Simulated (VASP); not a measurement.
Write the native input for VASP 6.6.1 that does the following.

```yaml
Task: single point
Functional: PBE
Potentials_or_basis: VASP PAW PBE potentials, release 64 (Zn, Cd, Te)
Cutoff: 520 eV
k_mesh: 6 × 6 × 6
Occupations: gaussian, width 0.1 eV
Spin: no spin polarisation
Dipole_correction: no
Further_INCAR_settings: ALGO = Normal; EDIFF = 1e-07; NBANDS = 26
```

The structure of ZnCdTe2 lies in POSCAR:

```
ZnCdTe2
1.0
    2.3094383185      1.3333548349      7.1290167225
   -2.3094383185      1.3333548349      7.1290167225
    0.0000000000     -2.6667096698      7.1290167225
Zn Cd Te
1 1 2
Direct
    0.5047573871      0.5047573871      0.5047573871
   -0.0009315202     -0.0009315202     -0.0009315202
    0.1293451525      0.1293451525      0.1293451525
    0.6168289807      0.6168289807      0.6168289807
```

The cell comes from a database or a generator and needn't be the stable form of this composition.

The cell isn't the ideal one: Se replaced by Te, lengths x 1.043, strained and moved within the space group.

The input as run:

INCAR

```
SYSTEM = ZnCdTe2
ALGO     = Normal         ! electronic algorithm
EDIFF    = 1E-7           ! SCF threshold, eV
ENCUT    = 520            ! plane-wave cutoff, eV
GGA      = PE             ! functional
ISIF     = 2              ! what is computed and relaxed
ISMEAR   = 0              ! smearing method
LASPH    = .TRUE.         ! aspherical terms in the spheres
LCHARG   = .FALSE.        ! write CHGCAR
LREAL    = .FALSE.        ! projectors in reciprocal space
LWAVE    = .FALSE.        ! write WAVECAR
NBANDS   = 26             ! bands
NELM     = 100            ! most SCF steps
PREC     = Accurate       ! precision mode
SIGMA    = 0.1            ! smearing width, eV
```

KPOINTS

```
k-points
0
G
  6 6 6
  0 0 0
```

Potentials or basis: VASP PAW PBE potentials, release 64 (Zn, Cd, Te).

Launch:

```sh
$ cat potpaw_PBE.64/Zn/POTCAR potpaw_PBE.64/Cd/POTCAR potpaw_PBE.64/Te/POTCAR > POTCAR
$ mpirun -np 1 vasp_std > vasp.out
```

It gave:

| Property | Result |
| --- | --- |
| Pressure | 1.1 GPa |
| Largest force | 1.971 eV/Å |
| Band gap on the k mesh | 0.81 eV, direct |

Caveat: spin-orbit coupling is left out, which moves the levels of the heavy elements; forces of over 1 eV/Å show positions far from the minimum, so gaps and moduli don't describe the material at rest.

Run time: 5.4 min on 1 thread of Intel(R) Xeon(R) Platinum 8488C (Sapphire Rapids) (shared host), peak memory 0.51 GiB.
